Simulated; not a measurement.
Clean, relaxed (100) surface of ZrN, space group Fm-3m (No. 225) (top face towards +c; atoms held fixed, by place in the list: 1, 2, 3, 4):

```yaml
crystal:
  lattice:
    - [3.24296, 0.00000, 0.00000]
    - [0.00000, 3.24296, 0.00000]
    - [0.00000, 0.00000, 23.87936]
  atoms:
    - { symbol: Zr, position: [0.50000, 0.50000, 0.35596] }
    - { symbol: N, position: [0.00000, 0.00000, 0.35596] }
    - { symbol: Zr, position: [0.00000, 0.00000, 0.45199] }
    - { symbol: N, position: [0.50000, 0.50000, 0.45199] }
    - { symbol: Zr, position: [0.50000, 0.50000, 0.54794] }
    - { symbol: N, position: [0.00000, 0.00000, 0.54912] }
    - { symbol: Zr, position: [0.00000, 0.00000, 0.63992] }
    - { symbol: N, position: [0.50000, 0.50000, 0.64600] }
```

Computed with an electronic-structure code, DFT r2SCAN, scalar-relativistic, plane waves, PAW. Plane waves to 500 eV, a k mesh through Γ of 9×9×1 on the computed 8-atom cell and Gaussian smearing (0.10 eV); no spin polarisation. A dipole correction removes the field between periodic images along c.

With the adsorbate the run is spin-polarised, so any moments that the slab's own atoms take up count into E_ads.

Ru (atom) is adsorbed on the top face, one adsorbate per 10.5 Å², and relaxed from 2 starting sites (fractions of a and b). E_ads counts from the clean slab and the free adsorbate (spin-polarised where it has unpaired electrons); negative means bound. Heights count from the highest slab atom after relaxation. Δφ is the top face's. Δp counts per cell along +c. Bonded neighbours lie within 1.25 times the sum of covalent radii (1.35 for H) and, on that scale, within 12 % of the closest. With the adsorbate the cell is lengthened along c to keep the vacuum.

```tsv
start	ends at	E_ads (eV)	height (Å)	shortest contact	Δφ (eV)	Δp (e·Å)
top (N) at (0.50, 0.50)	(0.50, 0.50), 5 bonded neighbours (N and Zr)	-4.85	1.66	Ru–N 1.99 Å	+1.28	-0.084
hollow (Zr-Zr) at (0.00, 0.50)	(0.00, 0.50), 2 bonded neighbours (Zr)	-3.56	2.19	Ru–Zr 2.73 Å	+2.21	-0.142
```

Among the sites tried, the lowest end comes from the top (N) at (0.50, 0.50) start; other sites may lie lower.

Each end is the local minimum or symmetric point that its start leads to. The slab is only 6.9 Å thick, so the energies aren't converged with thickness.

For at least one of the starts the bottom face's work function also shifts by over 0.1 eV: the slab is too thin to screen the adsorbate, so the work functions aren't converged with thickness.

The ends differ in their magnetic moment (0.0, 1.8 μB a cell), so part of the order can come from the spin state that each run reached.

The state reached may not be the lowest one. Semilocal functionals without U can misjudge the magnetic state of such a slab.

Wall-clock times, where recorded: r2SCAN cell relaxation (2 atoms), 20 s on 2 threads; r2SCAN single point, 9 min on 8 threads; r2SCAN relaxation (3 runs, 8 to 9 atoms), 1.8 to 13 min each on 2 threads. They ran on various AMD EPYC, Arm Neoverse and Intel Xeon processors (where recorded). Launch command of the longest: `dft run input.yaml --threads 2 --pin off --max-ram 5120MiB --backend cpu --events-out ev --progress --plain --runs-dir out`. This isn't a like-for-like benchmark. Some hosts were shared, so the times are rough. The program was a development build.
